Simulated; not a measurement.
Level of theory: DFT PBE, scalar-relativistic, plane waves, PAW. Settings: cutoff 420 eV, Γ-centred meshes spaced at most about 0.3 Å⁻¹, and about 0.25 Å⁻¹ or finer for metals (2π included), Gaussian smearing. No spin polarisation.

All energies are static (0 K, no zero-point motion).

Question: Which of these relaxed structures of BiBr3 is the lowest in energy?
A.

```xyz
4
Lattice="0.0000 3.7571 3.7571 3.7571 0.0000 3.7571 3.7571 3.7571 0.0000" Properties=species:S:1:pos:R:3 pbc="T T T"
Bi    0.0000    0.0000    0.0000
Br    3.7571    3.7571    3.7571
Br    1.8786    1.8786    1.8786
Br    5.6357    5.6357    5.6357
```

B.

```xyz
8
Lattice="7.2763 0.0000 0.0000 0.0000 7.2763 0.0000 0.0000 0.0000 4.7072" Properties=species:S:1:pos:R:3 pbc="T T T"
Bi    0.0000    3.6381    0.0000
Bi    3.6381    0.0000    0.0000
Br    1.2180    4.8562    2.3536
Br    6.0583    2.4201    2.3536
Br    2.4201    1.2180    2.3536
Br    4.8562    6.0583    2.3536
Br    3.6381    3.6381    0.0000
Br    0.0000    0.0000    0.0000
```

C.

```xyz
4
Lattice="4.7701 0.0000 0.0000 0.0000 4.7701 0.0000 0.0000 0.0000 4.7701" Properties=species:S:1:pos:R:3 pbc="T T T"
Bi    0.0000    0.0000    0.0000
Br    0.0000    2.3850    2.3850
Br    2.3850    0.0000    2.3850
Br    2.3850    2.3850    0.0000
```

D.

```xyz
8
Lattice="3.6982 -6.4144 0.0000 3.6982 6.4144 0.0000 -2.4160 0.0000 7.3114" Properties=species:S:1:pos:R:3 pbc="T T T"
Bi    3.6982   -4.2810    0.0000
Bi    3.6982    4.2810    0.0000
Br    1.0189    0.0000    1.6928
Br    3.9615    0.0000    5.6187
Br    5.0261    2.3129    1.6742
Br   -0.0457    2.3129    5.6373
Br   -0.0457   -2.3129    5.6373
Br    5.0261   -2.3129    1.6742
```

E.

```xyz
4
Lattice="6.2782 0.0000 0.0000 -3.1391 5.4371 0.0000 0.0000 0.0000 3.7350" Properties=species:S:1:pos:R:3 pbc="T T T"
Bi    0.0000    0.0000    1.8675
Br    3.1391    0.0000    1.8675
Br   -1.5696    2.7186    1.8675
Br    1.5696    2.7186    1.8675
```

Answer: D. The next of these, B, lies 0.47 eV/atom higher. Forms: D C2/m; B P4/mbm; A BiF3 (D0_3) type, Fm-3m; C Pm-3m; E P6/mmm. Counting Br atoms around Bi (those within 1.25 times the shortest such distance or 1.15 times the sum of covalent radii; a plus sign parts nearer from farther groups; the shortest distance is added where it is long for a bond): D has Bi 6; B has Bi 4+4; A has Bi 8+6 from 3.3 Å; C has Bi 12 from 3.4 Å; E has Bi 6. Origin: A, B, C and E, invented; D, reached from a cell as deposited in COD, among other starts.

No dispersion correction is applied, so the spacing and binding between layers, chains or molecules are poorly described (C2/m, P4/mbm), and this can change margins and order among such cells. These runs have no spin–orbit coupling, which can matter for Bi. Cells relaxed within their symmetry can be saddle points. Some structure types and database cells were kept out of the candidates from the start, so a known form may be missing.
